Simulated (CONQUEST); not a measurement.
Write the native input for CONQUEST 1.3 that does the following.

```
Task                : single point
Functional          : PBE
Potentials or basis : PseudoDojo NC PBE, DZP, multi-site functions of range 5 bohr, grid cutoff 150 Ha
k mesh              : 8 × 5 × 5
Occupations         : fermi-dirac, width 0.05 eV
Spin                : no spin polarisation
Solver              : diagonalisation
SCF tolerance       : 1e-06
```

The system is ZnO (zincite).

```
CELL_PARAMETERS angstrom
3.24931 0.00000 0.00000
0.00000 5.20571 0.00000
0.00000 0.00000 5.62797
ATOMIC_POSITIONS crystal
Zn 0.00653 0.99235 0.33478
Zn 0.50653 0.99235 0.83478
Zn 0.49192 0.51416 0.15967
Zn 0.99192 0.51416 0.65967
O 0.01070 0.88788 0.66585
O 0.51070 0.88788 0.16585
O 0.49482 0.38486 0.84030
O 0.99482 0.38486 0.34031
```

The cell isn't the ideal one: atoms moved at random, drawn with an rms of 0.05 Å.

The input as run:

Conquest_input

```
IO.Title ZnO
IO.Coordinates coords.dat
IO.FractionalAtomicCoords T
IO.Iprint 2
IO.Iprint_init 1
General.NumberOfSpecies 2
General.PseudopotentialType hamann
AtomMove.TypeOfRun static
AtomMove.FullStress T
Grid.GridCutoff 150
DM.SolutionMethod diagon
Diag.MPMesh T
Diag.GammaCentred T
Diag.MPMeshX 8
Diag.MPMeshY 5
Diag.MPMeshZ 5
Diag.kT 0.00183747
minE.SCTolerance 1e-6
Basis.MultisiteSF T
Multisite.LFD T
Multisite.Smear T
SC.MaxIters 100
IO.AtomChargeOutput T
%block ChemicalSpeciesLabel
1 65.390 Zn
2 16.000 O
%endblock
%block Zn
Atom.NumberOfSupports 10
Atom.MultisiteRange 5
Atom.LFDRange 5
%endblock
%block O
Atom.NumberOfSupports 4
Atom.MultisiteRange 5
Atom.LFDRange 5
%endblock
```

coords.dat

```
    6.1403022146     0.0000000000     0.0000000000
    0.0000000000     9.8373642945     0.0000000000
    0.0000000000     0.0000000000    10.6353154086
8
  0.0065345000   0.9923550000   0.3347805000 1 T T T
  0.5065345000   0.9923550000   0.8347805000 1 T T T
  0.4919195000   0.5141600000   0.1596675000 1 T T T
  0.9919195000   0.5141600000   0.6596675000 1 T T T
  0.0106960000   0.8878760000   0.6658460000 2 T T T
  0.5106960000   0.8878760000   0.1658460000 2 T T T
  0.4948200000   0.3848630000   0.8403050000 2 T T T
  0.9948200000   0.3848630000   0.3403050000 2 T T T
```

Potentials or basis: PseudoDojo NC PBE, DZP, multi-site functions of range 5 bohr, grid cutoff 150 Ha.

Run with:

```sh
$ Conquest
```

It gave:

* Pressure: 10.3 GPa
* Largest force: 1.133 eV/Å
* Band gap on the k mesh: 1.36 eV
* Mulliken charges: Zn +1.51, +1.52; O -1.48, -1.55 e

Caveat: Mulliken charges move with the basis; multi-site functions contract the basis, which raises the energy a little and makes forces and stress less exact; an odd mesh through Γ misses points on the zone boundary, where band edges often lie; the basis of atomic orbitals isn't converged, which shifts pressures, moduli and gaps.

It took 73 s on 1 thread of Intel(R) Xeon(R) 6975P-C (Granite Rapids), on a shared host, peak memory 1 GiB.
